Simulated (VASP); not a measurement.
A run of VASP 6.6.1 is set up as follows.

The input INCAR:

```
  ALGO = Normal
  EDIFF = 1E-8
  ENCUT = 520
  GGA = PE
  ISIF = 2
  ISMEAR = -1
  LASPH = True
  LCHARG = False
  LEFG = True
  LREAL = False
  LWAVE = False
  NBANDS = 28
  NELM = 100
  PREC = Accurate
  SIGMA = 0.02
```

File KPOINTS:

```
k-points
0
Gamma
  5 5 3
```

Contents of POSCAR:

```
H4NF
1.0
    4.4360000000      0.0000000000      0.0000000000
   -2.2180000000      3.8416886912      0.0000000000
    0.0000000000      0.0000000000      7.1580000000
H N F
8 2 2
Direct
    0.3333333333      0.6666666667      0.2308000000
    0.6666666667      0.3333333333      0.7308000000
    0.4583000000      0.5417000000      0.4214000000
    0.9166000000      0.4583000000      0.9214000000
    0.4583000000      0.9166000000      0.4214000000
    0.5417000000      0.4583000000      0.9214000000
    0.0834000000      0.5417000000      0.4214000000
    0.5417000000      0.0834000000      0.9214000000
    0.3333333333      0.6666666667      0.3735000000
    0.6666666667      0.3333333333      0.8735000000
    0.3333333333      0.6666666667      0.0000000000
    0.6666666667      0.3333333333      0.5000000000
```

Potentials or basis: VASP PAW PBE potentials, release 64 (H, N, F).

Run with:

```sh
$ cat potpaw_PBE.64/H/POTCAR potpaw_PBE.64/N/POTCAR potpaw_PBE.64/F/POTCAR > POTCAR
$ mpirun -np 1 vasp_std > vasp.out
```

Question: Predict the pressure.

Answer: 4.2 GPa.

Question: What does it give for the largest force?

Answer: 1.154 eV/Å.

Question: Estimate the band gap on the k mesh.

Answer: 5.96 eV, indirect (least direct gap 6.16 eV).

Stress tensor (GPa, compression positive):
```
4.03 0.00 0.00
0.00 4.03 0.00
0.00 0.00 4.52
```

Caveat: an odd mesh through Γ misses points on the zone boundary, where band edges often lie; forces of over 1 eV/Å show positions far from the minimum, so gaps and moduli don't describe the material at rest.

Run time: the VASP run behind this (12 atoms in its input) took 78 s (wall time) on one MPI rank of AMD EPYC 7R43 (Zen 3). The host was shared with other jobs, which can slow a run.
